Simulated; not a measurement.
# Point defect: Te vacancy in Bi$_{2}$Te$_{3}$

All numbers below come from DFT PBE, scalar-relativistic, plane waves, PAW. Settings: 420 eV cutoff, 2×2×2 k-mesh, Gaussian smearing of 0.01 eV, no spin polarisation.

Host crystal, relaxed:

```xyz
5
Lattice="2.2233 1.2836 10.7187 -2.2233 1.2836 10.7187 0.0000 -2.5673 10.7187" Properties=species:S:1:pos:R:3 pbc="T T T"
Bi    0.0000    0.0000   19.3827
Bi    0.0000    0.0000   12.7733
Te    0.0000    0.0000   25.2108
Te    0.0000    0.0000    0.0000
Te    0.0000    0.0000    6.9452
```

Supercell of 35 atoms, rows in host cell vectors: -3 1 2; -1 -2 3; -1 0 2. Atoms relax at the host's cell from a start displaced at random by 0.05 Å near the defect, so other minima may exist. The cell is small, so energies carry finite-size errors of tenths of an eV. The host's Kohn–Sham gap is 0.54 eV. Atoms are taken from and returned to the elements' standard states.

Spin-orbit coupling is left out, which matters for the bands and energies of heavy elements.

Defect: Te vacancy at (0.784, 0.784, 0.784) of the host cell.

Task: What is the formation energy of the neutral defect?

Result: 1.42 eV.

Task: Does the neutral defect carry a moment, and how do its surroundings relax?

Result: The neutral run had no spin polarisation, so a moment wasn't tested. The nearest neighbours before are 3 Bi at 3.09 Å; after relaxation the atoms near the site are 1 Bi at 2.90 Å, 2 Bi at 3.06 Å; the largest move is 0.24 Å.

Run times: 4 of the runs behind this (inputs of 2 to 35 atoms) took 10 s to 25 min of wall time each, on 1 to 4 threads of Arm Neoverse V1 or Intel Xeon 6975P-C (Granite Rapids), where recorded. Of these: PBE single point (35 atoms), 20 s on 4 threads; PBE relaxation (34 atoms), 25 min on 4 threads. Each time covers all that its run computed. Some machines were shared, and the program was a development build.
